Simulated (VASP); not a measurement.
# SnS (F-43m) in VASP: single point with r2SCAN

Aim: the single point of SnS with r2SCAN.

All numbers are computed with VASP 6.6.1; they aren't measurements. Logs are shortened: lines on timing, memory, paths and dates and some standing lists are left out, and cuts for length are marked.

## Step 1: The structure

It takes space group F-43m (No. 216, cubic). Conventional cell: a = 6.530 Å, b = 6.530 Å, c = 6.530 Å, α = 90.00°, β = 90.00°, γ = 90.00°. Sn (site symmetry -43m) is surrounded by 4 S at 2.83 Å. S (site symmetry -43m) has 4 Sn at 2.83 Å as nearest neighbours.

Measurements of this composition are mostly on another form, of space group No. 62.

## Step 2: Single point, r2SCAN

POSCAR

```
SnS
1.0
    0.0000000000      3.2651420000      3.2651420000
    3.2651420000      0.0000000000      3.2651420000
    3.2651420000      3.2651420000      0.0000000000
Sn S
1 1
Direct
    0.0000000000      0.0000000000      0.0000000000
    0.7500000000      0.7500000000      0.7500000000
```

INCAR.step1

```
ALGO = Normal
EDIFF = 1E-4
ENCUT = 520
GGA = PE
ISMEAR = 0
LASPH = T
LCHARG = F
LREAL = F
LWAVE = T
NBANDS = 17
NELM = 100
PREC = Accurate
SIGMA = 0.1
```

INCAR.step2

```
ALGO = Normal
EDIFF = 1E-6
ENCUT = 520
ISIF = 2
ISMEAR = 0
ISTART = 1
LASPH = T
LCHARG = F
LMIXTAU = T
LREAL = F
LWAVE = F
METAGGA = R2SCAN
NBANDS = 17
NELM = 100
PREC = Accurate
SIGMA = 0.1
```

KPOINTS

```
k-points
0
Gamma
  6 6 6
```

Potentials or basis: VASP PAW PBE potentials, release 64 (Sn_d, S).

The run is started by

```sh
cat potpaw_PBE.64/Sn_d/POTCAR potpaw_PBE.64/S/POTCAR > POTCAR
cp INCAR.step1 INCAR
mpirun -np 1 vasp_std > vasp.out
cp INCAR.step2 INCAR
mpirun -np 1 vasp_std > vasp.out
```

OUTCAR:

```text
EDIFF = 1E-6
   ENCUT = 520
   ISIF = 2
   ISMEAR = 0
   ISTART = 1
   LASPH = T
   LREAL = F
   METAGGA = R2SCAN
   NELM = 100
   PREC = Accurate

 ion  position               nearest neighbor table
   1  0.000  0.000  0.000-   2 2.83   2 2.83   2 2.83   2 2.83
   2  0.750  0.750  0.750-   1 2.83   1 2.83   1 2.83   1 2.83

  LATTYP: Found a face centered cubic cell.
 ALAT       =     6.5302840000

  Lattice vectors:

 A1 = (   0.0000000000,   3.2651420000,   3.2651420000)
 A2 = (   3.2651420000,   0.0000000000,   3.2651420000)
 A3 = (   3.2651420000,   3.2651420000,   0.0000000000)

Analysis of symmetry for initial positions (statically):
=====================================================================
 Subroutine PRICEL returns:
 Original cell was already a primitive cell.

 Routine SETGRP: Setting up the symmetry group for a
 face centered cubic supercell.

 Subroutine GETGRP returns: Found 24 space group operations
 (whereof 24 operations were pure point group operations)
 out of a pool of 48 trial point group operations.

The static configuration has the point symmetry T_d .

Analysis of symmetry for dynamics (positions and initial velocities):
=====================================================================
 Subroutine PRICEL returns:
 Original cell was already a primitive cell.

 Routine SETGRP: Setting up the symmetry group for a
 face centered cubic supercell.

 Subroutine GETGRP returns: Found 24 space group operations
 (whereof 24 operations were pure point group operations)
 out of a pool of 48 trial point group operations.

The dynamic configuration has the point symmetry T_d .

 Subroutine INISYM returns: Found 24 space group operations
 (whereof 24 operations are pure point group operations),
 and found     1 'primitive' translations

----------------------------------------------------------------------------------------

                                     Primitive cell

  volume of cell :      69.6204

  direct lattice vectors                    reciprocal lattice vectors
     0.000000000  3.265142000  3.265142000    -0.153132697  0.153132697  0.153132697
     3.265142000  0.000000000  3.265142000     0.153132697 -0.153132697  0.153132697
     3.265142000  3.265142000  0.000000000     0.153132697  0.153132697 -0.153132697

  length of vectors
     4.617608099  4.617608099  4.617608099     0.265233611  0.265233611  0.265233611

  position of ions in fractional coordinates (direct lattice)
[... 63 lines left out ...]
   ICHARG =      0    charge: 1-file 2-atom 10-const
   ISPIN  =      1    spin polarized calculation?
   LNONCOLLINEAR =      F non collinear calculations
   LSORBIT =      F    spin-orbit coupling
   LASPH  =      T    aspherical Exc in radial PAW
   ENCUT  =  520.0 eV  38.22 Ry    6.18 a.u.   8.59  8.59  8.59*2*pi/ulx,y,z
   NELM   =    100;   NELMIN=  2; NELMDL=  0     # of ELM steps
   EDIFF  = 0.1E-05   stopping-criterion for ELM
   LREAL  =      F    real-space projection
[... 7 lines left out ...]
   TEBEG  =    0.0;   TEEND  =   0.0 temperature during run
   PSTRESS=    0.0 pullay stress
   NELECT =      20.0000    total number of electrons
   NUPDOWN=      -1.0000    fix difference up-down
   EMIN   =  10.00;   EMAX   =-10.00  energy-range for DOS
   EFERMI =   0.00;   METHOD = LEGACY
   ISMEAR =     0;   SIGMA  =   0.10  broadening in eV -4-tet -1-fermi 0-gaus
   EFERMI_NEDOS =   21; number of points for ismear=-14 and -15
   IALGO  =     38    algorithm
   IMIX   =      4    mixing-type and parameters
     AMIX     =   0.40;   BMIX     =  1.00
     AMIX_MAG =   1.60;   BMIX_MAG =  1.00
  volume/ion in A,a.u.               =      34.81       234.91
  Fermi-wavevector in a.u.,A,eV,Ry     =   1.080205  2.041291 15.875854  1.166842
  Thomas-Fermi vector in A             =   2.216190
   LORBIT       =      0    0 simple, 1 ext, 2 COOP (PROOUT), +10 PAW based schemes
   METAGGA = R2SCAN    functional components
   LHFCALC =     F    Hartree Fock is set to
   AEXX    =    0.0000 exact exchange contribution
   IVDW    =     0    specifies the selected vdW correction
   LEPSILON=     F    determine dielectric tensor
   LRPA    =     F    only Hartree local field effects (RPA)
 non-spin polarized calculation
 Gauss-broadening in eV      SIGMA  =   0.10
  energy-cutoff  :      520.00
  volume of cell :       69.62
 maximum number of plane-waves:      1895
 NGX is ok and might be reduce to    36
   NGX = 17   NGY = 17   NGZ = 17

 number of electron      19.9999994 magnetization

 Free energy of the ion-electron system (eV)
  ---------------------------------------------------
  ext. energy  EPLUGINS =         0.00000000
  ---------------------------------------------------
  free energy    TOTEN  =       -32.92974452 eV

  energy without entropy =      -32.92965702  energy(sigma->0) =      -32.92970077

 E-fermi :   3.3651     XC(G=0):  -8.5050

 val. band max:        3.1601331061   @ k =  -0.3333   0.5000   0.1667
 cond. band min:       3.5371686510   @ k =   0.5000   0.5000   0.0000
 fundamental gap:      0.3770355449
 Fermi energy:         3.3651261652

 k-point     1 :       0.0000    0.0000    0.0000
  band No.  band energies     occupation
      1     -19.0929      2.00000
      2     -19.0929      2.00000
      3     -19.0929      2.00000
      4     -19.0748      2.00000
      5     -19.0748      2.00000
      6     -10.3689      2.00000
[... 297 lines left out ...]
      4     -19.0764      2.00000
      5     -19.0724      2.00000
      6      -9.6014      2.00000
[... 9 lines left out ...]
     16      12.8854      0.00000
     17      13.0249      0.00000

------------------------ aborting loop because EDIFF is reached ----------------------------------------

  FORCE on cell =-STRESS in cart. coord.  units (eV):
  Direction    XX          YY          ZZ          XY          YZ          ZX
  --------------------------------------------------------------------------------------
  -------------------------------------------------------------------------------------
  Total       -0.3807130     -0.3807130     -0.3807130     -0.0000000     -0.0000000      0.0000000
  in kB       -8.7613717     -8.7613717     -8.7613717     -0.0000000     -0.0000000      0.0000000
  external PRESSURE =      -8.7613717 kB  Pullay stress =       0.0000000 kB

 VOLUME and BASIS-vectors are now :
 -----------------------------------------------------------------------------
  energy-cutoff  :      520.00
  volume of cell :       69.62
      direct lattice vectors                 reciprocal lattice vectors
     0.000000000  3.265142000  3.265142000    -0.153132697  0.153132697  0.153132697
     3.265142000  0.000000000  3.265142000     0.153132697 -0.153132697  0.153132697
     3.265142000  3.265142000  0.000000000     0.153132697  0.153132697 -0.153132697

 POSITION                                       TOTAL-FORCE (eV/Angst)
 -----------------------------------------------------------------------------------
      0.00000      0.00000      0.00000        -0.000000     -0.000000     -0.000000
      4.89771      4.89771      4.89771         0.000000      0.000000      0.000000
 -----------------------------------------------------------------------------------
    total drift:                               -0.000002     -0.000002     -0.000002

  FREE ENERGIE OF THE ION-ELECTRON SYSTEM (eV)
  ---------------------------------------------------
  free  energy   TOTEN  =       -32.9297445248 eV

  energy  without entropy=      -32.9296570160  energy(sigma->0) =      -32.92970077
```

OUTCAR.step1:

```text
EDIFF = 1E-4
   ENCUT = 520
   GGA = PE
   ISMEAR = 0
   LASPH = T
[... 531 lines left out ...]
 -----------------------------------------------------------------------------------
      0.00000      0.00000      0.00000        -0.000000     -0.000000     -0.000000
      4.89771      4.89771      4.89771         0.000000      0.000000      0.000000
 -----------------------------------------------------------------------------------
    total drift:                                0.000000      0.000000      0.000000

  FREE ENERGIE OF THE ION-ELECTRON SYSTEM (eV)
  ---------------------------------------------------
  free  energy   TOTEN  =        -8.3087220924 eV

  energy  without entropy=       -8.3084817003  energy(sigma->0) =       -8.30860190
```

Wall time 63 s (1 thread of Intel Xeon Platinum 8488C (Sapphire Rapids), shared host); peak memory 0.21 GiB.

Results:

```
Free energy            : -32.9297 eV
Pressure               : -0.9 GPa
Band gap on the k mesh : 0.38 eV, indirect (least direct gap 0.82 eV)
```

Caveat: the PAW data sets were made with another functional, which shifts forces and pressure a little; spin-orbit coupling is left out, which moves the levels of the heavy elements.
